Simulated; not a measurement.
# TlBr: energy along a strain

TlBr, Pm-3m, a = 3.970 Å (as given, not relaxed at this level: 0.5 GPa). The program: r2SCAN, PAW, 500 eV, Γ-centred 8×8×8 mesh on 2 atoms, Gaussian smearing 0.05 eV; no spin polarisation. Cell vectors (Å): 3.970 0.000 0.000; 0.000 3.970 0.000; 0.000 0.000 3.970. The cell is strained by x per cent times the pattern (1 -1 0 0 0 0) in the order xx yy zz yz xz xy (engineering shears), with fractional coordinates held. y is the free energy over the start, V0 = 31.285 Å³/atom. Symmetry makes y even in x.

| x (%) | y (meV/atom) |
| --- | --- |
| -2.00 | ? |
| -1.00 | 0.53 |
| 0.00 | 0.00 |
| 0.50 | 0.13 |
| 1.25 | 0.83 |
| 1.50 | 1.20 |
| 1.75 | 1.63 |

Q: Fit y = c2 x² + c4 x⁴ to the other rows, get the stiffness along the pattern, and predict the missing energy.

A: Least squares on the rows shown. y = 0.5303 x² + 0.0007633 x⁴. The clamped-ion stiffness p·C·p = 2 × 5.303 eV × 160.2 / 31.285 Å³ = 54 GPa (second derivative at the start, which stands under stress). At x = -2.00 the fit asked for gives 2.13 meV/atom. The run gave 2.14 meV/atom, so the fit is 0.01 meV/atom too low, a small miss on the scale of the series.

Spin–orbit coupling is left out, which can shift energies with elements as heavy as these.

Cost: 7 of the runs behind this (r2SCAN single point; inputs of 2 atoms) needed 3.2 to 11 s of wall time each (median 7.2 s), on one thread (processor not recorded). The program was a development build.
